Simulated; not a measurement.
Crystal: B2W.

```
W B
1.0
     3.02000    0.00000    0.00000
    -1.51000    2.61540    0.00000
     0.00000    0.00000    3.05000
W B
1 2
Cartesian
  0.0000 0.0000 0.0000
  1.5100 0.8718 1.5250
  0.0000 1.7436 1.5250
```

- Program: an electronic-structure code
- Task: single point
- Functional: PBE
- Potentials or basis: all-electron LAPW, scalar-relativistic
- Cutoff: 314 eV (chosen from the basis error)
- Basis error allowed: 0.001 eV/atom
- k mesh: 10 × 10 × 9
- Occupations: fermi-dirac, width 0.05 eV
- Spin: no spin polarisation

On this cell: pressure 37.5 GPa; largest force under 0.003 eV/Å; band gap on the k mesh none (metal or under the smearing width).

The same run follows on a disturbed copy (atoms moved at random, drawn with an rms of 0.05 Å):

```
W B
1.0
     3.02000    0.00000    0.00000
    -1.51000    2.61540    0.00000
     0.00000    0.00000    3.05000
W B
1 2
Direct
  0.00077 0.00275 0.99415
  0.65802 0.32904 0.50565
  0.33901 0.68483 0.49488
```

What does the disturbed cell give?

The energy (extrapolated to zero smearing) moves by +12.8 meV/atom; pressure 38.1 GPa; largest force 1.050 eV/Å; band gap on the k mesh none (metal or under the smearing width).

Forces on the atoms (eV/Å):
```
W   -0.097  0.037  0.382
B    0.174  0.945 -0.422
B   -0.077 -0.982  0.039
```

Stress tensor (GPa, compression positive):
```
32.91  0.09 -0.17
 0.09 32.57 -0.12
-0.17 -0.12 48.93
```

Caveats: the pressure on the cell as given is tens of GPa (some runs).

Run times: of two timed runs behind this (PBE single point; inputs of 3 atoms), the shorter took 20 s of wall time and the longer 2.9 min, on 2 threads of Intel Xeon at 2.5 GHz (Skylake/Cascade Lake). Launch command: `dft run input.yaml --threads 2 --pin off --max-ram 6144MiB --backend cpu --events-out ev --progress --plain --runs-dir out`. The hosts were shared, and the program was a development build.
